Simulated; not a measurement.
# CuO (P1): a series of runs

Aim: see how the results for CuO move with the level of theory and the settings. Levels: PBE+U, RPBE, PBE. Tasks: relaxation of cell and atoms, single point.

Everything below comes from runs of the program. Logs are shortened: lines on timing, memory, paths and dates and some standing lists are left out, and cuts for length are marked.

### Step 1. The crystal as given

The typed cell holds 2 atoms: a = 2.993 Å, b = 2.993 Å, c = 2.993 Å, α = 60.00°, β = 60.00°, γ = 60.00°.

The cell comes from a database or a generator and needn't be the stable form of this composition.

### Step 2. Relaxation of cell and atoms, PBE+U

The input, input.yaml:

```yaml
crystal:
  lattice:
    - [0.0, 2.11656, 2.11656]
    - [2.11656, 0.0, 2.11656]
    - [2.11656, 2.11656, 0.0]
  atoms:
    - { symbol: Cu, position: [0.02949772, 0.02810087, 0.90802599] }
    - { symbol: O, position: [0.47050228, 0.47189913, 0.59197401] }
hamiltonian:
  xc: pbe
  pseudopotentials: { kind: paw }
  hubbard: { sites: [{ species: Cu, l: d, u_eff: 4.5 }] }
kpoints:
  mp_grid: { grid: [11, 11, 11] }
scf:
  occupations: { method: fermi_dirac, width: 0.05 }
output:
  forces: true
  stress: true
  eigenvalues: true
relax:
  f_tol: 0.01
  max_steps: 40
  cell: { stress_tol: 0.05 }
```

Potentials or basis: built-in PAW.

The run is started by

```console
dft run input.yaml --threads 2 --pin off --max-ram 5632MiB --backend cpu --events-out ev --progress --plain --runs-dir out
```

The program printed:

```text
Warning: RAYON_NUM_THREADS=2 ignored (pool sized by the plan → 2); use --threads N
Cu: projections on atomic orbitals take those of the free atom [Ne] 3s2 3p6 3d10 4s1, of charge +0.00 (hamiltonian.pseudopotentials.projection_atoms); the dataset's partial waves leave at most 2.0e-6 of an orbital's norm unspanned inside its sphere
O: projections on atomic orbitals take those of the free atom [He] 2s2 2p4, of charge +0.00 (hamiltonian.pseudopotentials.projection_atoms); the dataset's partial waves leave at most 1.9e-8 of an orbital's norm unspanned inside its sphere
Engine: dft, aarch64-unknown-linux-gnu
Pseudopotentials: kind: paw
Pseudopotential: Cu, paw, valence charge 19, recommended cutoff 420 eV (normal), Cu.paw
Pseudopotential: O, paw, valence charge 6, recommended cutoff 420 eV (normal), O.paw
Functional definition: PBE
  parameter kappa = 0.804
  parameter beta = 0.06672455060314922
  exchange = pbe_x(kappa = kappa, mu = beta*pi^2/3)
  correlation = pbe_c(beta = beta)
Crystal: 2 atoms, lattice volume = 18.964 Å³
Basis set: ecut = 420 eV, 339 PW (Γ), exchange–correlation on 48×48×48 points (8 copies of the dense FFT grid, shifted against one another)
Bands: 17, of which v1, the nominal top of the filled ones, is band 13 counted from 1 (12 counted from 0)
Symmetry: 1 space group operations
Space group: P1 (ITA 1), of the structure as read, at distance tolerance 2.7e-5 Å
k-points: 666 of 1331 (time reversal used)
Non-local potential: Cu, projectors of the file, l = 0: 3, l = 1: 2, l = 2: 3, l = 3: 1
Non-local potential: O, projectors of the file, l = 0: 2, l = 1: 2, l = 2: 1
PAW form: soft (Blöchl's): semilocal exchange-correlation on the pseudo side does not see the compensation charge
PAW one-centre angular grid: Cu, 590 points (default); XC on 64 Gauss nodes
PAW one-centre angular grid: O, 110 points (default); XC on 64 Gauss nodes
Initial density: superposition of atomic densities (chi_scale 0.1, normalization cell, long waves kept (reshape's long-wave potential 0.00 eV rms))
Initial wavefunctions: pseudopotential atomic-orbital guess
Functional: x = pbe(κ = 0.804, μ = 0.2195149727645171), c = pbe(β = 0.06672455060314922)
SCF iter   1: F=—  HF=-7189.408569 eV  |F-HF|=—  |Δ(HF+E_count)|=         —  Δρ=8.06e-2  dr2=7.85e-1  ethr=3.10e-3  ⟨swp⟩=5.3  Hψ=49278  notcnv=0
preconditioner: auto → none  [metal: Δε(μ)=0.002 eV  Ē_g=16.353 eV  σ=0.050 eV  W_gap=0.01  n_scr=8 (ndim 8)  ℏωp=35.2 eV  f_vac=0.000  D(μ)=2.68/eV (n_scr^D=50)  sad-step TF]
SCF iter   2: F=—  HF=-7189.432298 eV  |F-HF|=—  |Δ(HF+E_count)|=   2.37e-2  Δρ=6.44e-2  dr2=3.99e-1  ethr=3.10e-3  ⟨swp⟩=2.0  Hψ=22681  notcnv=0
SCF iter   3: F=—  HF=-7189.387611 eV  |F-HF|=—  |Δ(HF+E_count)|=   4.47e-2  Δρ=1.85e-2  dr2=1.49e-2  ethr=1.60e-3  ⟨swp⟩=2.0  Hψ=22738  notcnv=0
SCF iter   4: F=—  HF=-7189.438800 eV  |F-HF|=—  |Δ(HF+E_count)|=   5.12e-2  Δρ=1.10e-2  dr2=7.23e-3  ethr=5.96e-5  ⟨swp⟩=2.0  Hψ=20018  notcnv=0
SCF iter   5: F=—  HF=-7189.449973 eV  |F-HF|=—  |Δ(HF+E_count)|=   1.12e-2  Δρ=3.87e-3  dr2=2.11e-3  ethr=2.89e-5  ⟨swp⟩=2.0  Hψ=19919  notcnv=0
SCF iter   6: F=—  HF=-7189.449322 eV  |F-HF|=—  |Δ(HF+E_count)|=   6.51e-4  Δρ=1.70e-4  dr2=3.77e-6  ethr=8.45e-6  ⟨swp⟩=2.1  Hψ=16128  notcnv=0
SCF iter   7: F=—  HF=-7189.449313 eV  |F-HF|=—  |Δ(HF+E_count)|=   8.78e-6  Δρ=6.94e-5  dr2=2.90e-7  ethr=1.51e-8  ⟨swp⟩=2.1  Hψ=14230  notcnv=0
SCF iter   8: F=-7189.449313 eV  HF=-7189.449313 eV  |F-HF|=3.05e-9  |Δ(HF+E_count)|=   7.32e-8  Δρ=8.02e-6  dr2=4.53e-9  ethr=4.00e-10  ⟨swp⟩=5.0  Hψ=49528  notcnv=0
SCF 1 converged in 8 iterations: F = -7189.449313 eV  dr2 = 4.53e-9
[... 118 lines left out ...]
relax step  11: F+E_penalty+E_count = -7189.92703625 eV  Δ(F+E_penalty+E_count) = -1.175e-4 eV  max|allowed force component| = 2.267e-5 eV/Å  Δτ_max = 0.0000 Å  P = +0.015 GPa  Ω = 19.376 Å³  stress off target by 2.73e-2 GPa  SCF on the basis re-selected at this cell (its energy is not comparable with the rows above)  (7 SCF iters)
basis re-selected at this cell: Δ(F+E_penalty+E_count) = -1.175e-4 eV, ΔP = +0.001 GPa vs the last step (what re-selecting the basis moved, of the pressure what is left beyond the Pulay correction that the steps carried, after the strain that the cell walked since its last selection, with what the two solves' SCF thresholds leave and, on support functions, any second-order correction that the steps lacked; it is no measure of the basis error at this ecutwfc). This SCF's stress stands 2.73e-2 GPa from its target on what of the cell is left free (relax.cell.stress_tol is 5.00e-2 GPa) and its largest allowed force component is 2.27e-5 eV/Å (relax.f_tol is 1.00e-2 eV/Å): within both
SCF converged after 7 iterations
Free energy (F): -7189.927036 eV
Harris-Foulkes:  -7189.927036 eV  (|F-HF|=1.82e-12)
Internal energy: -7189.915449 eV  (E = F + TS)
E sigma→0 (E₀):  -7189.921242 eV
Entropy (-TS):   -0.011588 eV (-5.794 meV/atom)
Fermi energy:    11.970261 eV
--- Per-component energies (eV) ---
  E_band       = -415.057793
  E_kinetic    = 470.921772
  E_local      = -4648.496275  (includes V_loc(G=0)·N_el)
  E_nonlocal   = 448.323815
  E_hartree    = 2020.077642
  E_xc         = -160.877776
  E_vxc        = -206.488566  (∫ρ·V_xc dr)
  E_hubbard    = 0.906654  (on-site DFT+U / exact-exchange correction)
  E_vhub       = -19.672070  (the Hubbard potential's part of the band-sum identity)
  E_paw        = -1827.512092  (= ΣΔE_a)
  E_vpaw       = -499.804167  (= ΣTr[D̂ρ^β])
  E_aug_tail   = 0.002415  (compensation charges beyond the density's cutoff)
  E_ewald      = -3493.261602
  E_smearing   = -0.011588  (= −TS)
  E_closure    = -0.000000  (closes the sum)
  Σ components = -7189.927036   (vs F -7189.927036, Δ=0.00e0)
--- Forces (eV/Å), atoms counted from 1 ---
  atom   1  Cu     0.00002267     0.00002053    -0.00001280
  atom   2  O     -0.00002267    -0.00002054     0.00001280
  max |Σ_I F_I| component: 3.94e-9 eV/Å
--- Stress (GPa, compression-positive) ---
        0.004936      -0.000535      -0.000629
       -0.000535       0.013240      -0.000312
       -0.000629      -0.000312       0.027265
  P = ⅓ Tr σ = 0.0151 GPa (0.151 kbar)
--- Band table (eV; the first three rows and the last of 666) ---
  k-point 0: bands = ["-98.7812", "-56.1788", "-56.1764", "-56.1749", "-6.8953", "8.5516", "8.5538", "8.5575", "9.3083", "9.3122", "10.1531", "10.1567", "10.1589", "13.9894", "30.8079", "31.3141", "31.3160"]
  k-point 1: bands = ["-98.7813", "-56.1794", "-56.1769", "-56.1754", "-6.8126", "8.3336", "8.5141", "8.5177", "8.9558", "8.9563", "9.8287", "10.6202", "10.6203", "14.5810", "28.6174", "30.8779", "30.8884"]
  k-point 2: bands = ["-98.7812", "-56.1817", "-56.1780", "-56.1761", "-6.5823", "7.5112", "8.1064", "8.1080", "8.8585", "8.8590", "9.5801", "11.3239", "11.3267", "15.7851", "26.2163", "29.5955", "29.6157"]
  k-point 665: bands = ["-98.7819", "-56.1913", "-56.1801", "-56.1785", "-5.6925", "5.0044", "7.0080", "7.0493", "9.2297", "9.2385", "9.9695", "12.3860", "12.6947", "18.8607", "21.9022", "25.7043", "26.5744"]
Occupation matrices written to <dir>
--- Relaxed structure (9 steps of the walk, 9 accepted, 2 SCFs on fresh bases) ---
  F+E_penalty+E_count = -7189.92703625 eV   max|allowed force component| = 2.267e-5 eV/Å   (the final SCF, on the basis selected at the relaxed cell)
  cell:  # Å, volume = 19.3764 Å³
    - [2.8169642260807286e-5, 2.1320293225530316, 2.1303780622343633]
    - [2.133039242720509, 2.039697070550531e-5, 2.1303858349059186]
    - [2.1330364189049678, 2.1320342714090454, 2.3220786246819385e-5]
  atoms:
    - { symbol: Cu, position: [3.129947930302758e-7, 2.1907698131623423e-7, 0.9999988269150564] }
    - { symbol: O, position: [0.4999996870052069, 0.49999978092301844, 0.5000011730849435] }
```

occupation_matrices:

```text
# The occupation matrices of the corrected shells as a run of the program 0.0.0 ended. An entry of
# hamiltonian.hubbard.sites starts from them by `starting_ns: <path of this file>`, where that key's refused
# combinations let it.
# Free energy -7189.927036 eV.
# projection_atom_Cu: [Ne] 3s2 3p6 3d10 4s1
# projection_atom_O: [He] 2s2 2p4
format: dft-occupation-matrices/1
state: converged
spin: unpolarized
projectors: all-electron-ortho-atomic
projection_frame: null
lattice: # Å
  - [2.8169642260807286e-5, 2.1320293225530316, 2.1303780622343633]
  - [2.133039242720509, 2.039697070550531e-5, 2.1303858349059186]
  - [2.1330364189049678, 2.1320342714090454, 2.3220786246819385e-5]
atoms: # fractions of the lattice vectors
  - {symbol: Cu, position: [3.129947930302758e-7, 2.1907698131623423e-7, 0.9999988269150564]}
  - {symbol: O, position: [0.4999996870052069, 0.49999978092301844, 0.5000011730849435]}
sites: # a site counts the atoms from 0
  - {site: 0, l: d, shell: 3, starting_ns: [{spin: up, occupation_matrix: site0_d}]} # 9.549 electrons, filled orbitals 5
occupation_matrices: # on the real harmonics m = 0, +1, -1, ... of the Cartesian axes; of spinors up first
  site0_d:
    matrix:
      - [0.8899910261568544, 5.57458543326351e-7, 2.759468295329291e-7, -0.00020719043631552885, 9.214494349237121e-7]
      - [5.57458543326351e-7, 0.9978398991838211, -1.398536017208114e-8, 9.471962705095596e-7, 8.892158381253942e-9]
      - [2.759468295329291e-7, -1.398536017208114e-8, 0.9978414972709916, -4.7255779770379697e-7, 1.7486842115690055e-8]
      - [-0.00020719043631552887, 9.471962705095596e-7, -4.7255779770379697e-7, 0.891018442196614, -1.3965285039544135e-8]
      - [9.214494349237121e-7, 8.892158381253942e-9, 1.7486842115690055e-8, -1.3965285039544135e-8, 0.9978375236354682]
```

It took 3.3 min on 2 threads of Arm Neoverse V1, shared host; peak memory 0.61 GiB.

Results:

| Quantity | Value |
| --- | --- |
| Free energy | -7189.9270 eV |
| Relaxed volume | 9.69 Å³/atom |
| Relaxed cell | a = 3.014 Å, b = 3.015 Å, c = 3.016 Å, α = 59.97°, β = 59.99°, γ = 60.03° |
| Space group after relaxing (to 0.05 Å) | Fm-3m (No. 225) |
| Energy gained by relaxing | 238.9 meV/atom |
| Ionic steps | 11 |
| Pressure after relaxing | 0.0 GPa |
| Band gap on the k mesh | none (metal or under the smearing width) |

The path:
| step | energy change (eV) | largest force (eV/Å) | volume (Å³) |
| --- | --- | --- | --- |
| 1 | 0.0000 | 1.2160 | 18.96 |
| 2 | -0.0959 | 0.9588 | 19.79 |
| 3 | -0.1924 | 0.9383 | 20.49 |
| 4 | -0.3361 | 0.4120 | 20.96 |
| 5 | -0.4546 | 0.0834 | 20.13 |
| 6 | -0.4753 | 0.0091 | 19.28 |
| 7 | -0.4754 | 0.0036 | 19.33 |
| 8 | -0.4754 | 0.0006 | 19.35 |
| 9 | -0.4777 | 0.0006 | 19.35 |
| 10 | -0.4776 | 0.0000 | 19.38 |
| 11 | -0.4777 | 0.0000 | 19.38 |

Final structure:
```cif
data_structure
_symmetry_space_group_name_H-M 'P 1'
_symmetry_Int_Tables_number 1
_cell_length_a 3.0140
_cell_length_b 3.0147
_cell_length_c 3.0159
_cell_angle_alpha 59.971
_cell_angle_beta 59.994
_cell_angle_gamma 60.033
_cell_volume 19.38
loop_
_atom_site_label
_atom_site_type_symbol
_atom_site_fract_x
_atom_site_fract_y
_atom_site_fract_z
_atom_site_occupancy
Cu1 Cu 0.00000 0.00000 0.00000 1
O1 O 0.50000 0.50000 0.50000 1
```

Levels at points of the mesh, in eV from the Fermi level:
```csv
k point,band 10,band 11,band 12,band 13,band 14,band 15,band 16,band 17
"(0.00, 0.00, 0.00)",-2.66,-1.82,-1.81,-1.81,2.02,18.84,19.34,19.35
```

Eigenvalues of the final occupation matrices:
| site | spin | trace | eigenvalues |
| --- | --- | --- | --- |
| site 1 | 1 | 4.77 | 0.89 0.89 1.00 1.00 1.00 |

Caveat: the electronic state changed during the relaxation; the plane-wave basis is chosen anew once the cell has moved, so the energies of steps on either side of that aren't comparable; the pressure holds a Pulay correction of +0.8 GPa for the finite cutoff; an odd number of electrons without spin polarisation forces a metal; a magnetic or distorted state may lie lower; the run has no spin polarisation; U without spin polarisation on a metal has little footing.

(Continued in part 2 of 2.)
